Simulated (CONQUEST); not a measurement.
Ag:

```
Ag
1.0
     2.88888    0.00000    0.00000
     0.00000    2.88888    0.00000
     0.00000    0.00000    4.08550
Ag
2
Direct
  0.00000 0.00000 0.00000
  0.50000 0.50000 0.50000
```

| Quantity | Value |
| --- | --- |
| Program | CONQUEST 1.3 |
| Task | single point |
| Functional | PBE |
| Potentials or basis | PseudoDojo NC PBE, DZP, grid cutoff 120 Ha |
| k mesh | 9 × 9 × 7 |
| Occupations | fermi-dirac, width 0.05 eV |
| Spin | no spin polarisation |

On this cell: pressure 5.0 GPa; largest force zero by symmetry; band gap on the k mesh none (metal or under the smearing width).

The same run follows on a disturbed copy (atoms of the box moved at random, drawn with an rms of 0.05 Å):

```
Ag
1.0
     2.88888    0.00000    0.00000
     0.00000    2.88888    0.00000
     0.00000    0.00000    4.08550
Ag
2
Direct
  0.00700 0.98948 0.98922
  0.50481 0.50074 0.49597
```

Task: What changes?

Result: The energy (extrapolated to zero smearing) moves by +2.6 meV/atom; pressure 5.6 GPa; largest force 0.214 eV/Å; band gap on the k mesh none (metal or under the smearing width).

Forces on the atoms (eV/Å):
```
Ag  -0.015  0.082  0.197
Ag   0.034 -0.091 -0.146
```

The forces don't sum to zero, so they hold noise of the program's grid.

Caveats: the basis of atomic orbitals isn't converged, which shifts pressures, moduli and gaps; the run breaks the cell's symmetry a little (some runs); the box holds several primitive cells, so bands are folded and the points are those of the box's own zone (some runs).

Cost: of two timed runs behind this (PBE single point), the shorter took 44 s of wall time and the longer 94 s, on one thread of Intel Xeon 6975P-C (Granite Rapids) or Intel Xeon Platinum 8175M (Skylake/Cascade Lake). Launch command: `Conquest`. The hosts were shared, so the times are rough.
